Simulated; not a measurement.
MnH2O2 (Pyrochroite):

```
Mn O H
1.0
     3.25000    0.00000    0.00000
    -1.62500    2.81458    0.00000
     0.00000    0.00000    4.48000
Mn O H
1 2 2
Direct
  0.00000 0.00000 0.00000
  0.66667 0.33333 0.77400
  0.33333 0.66667 0.22600
  0.66667 0.33333 0.55400
  0.33333 0.66667 0.44600
```

Program: an electronic-structure code. Alike in all runs: task band structure; potentials or basis built-in PAW; spin collinear, ferromagnetic start; cell as given; k mesh 9 × 9 × 6; cutoff (eV) 420; smearing fermi-dirac 0.05 eV.

Q: Order these runs on this cell by their pressure, lowest first.
A. level PBEsol
B. level PBE
C. level LDA

A: C (1.7 GPa), A (6.2 GPa), B (10.9 GPa).

Caveats: a cell with one magnetic atom can't hold antiferromagnetic order, which such compounds often take; the PAW data sets come from PBE, with cores solved anew for the run's functional, which leaves a small shift of forces and pressure (some runs).

Timing: 3 timed runs behind this (inputs of 5 atoms) needed 10 to 12 s of wall time each, on 2 threads of Arm Neoverse V1. The hosts were shared with other jobs. The program was a development build.
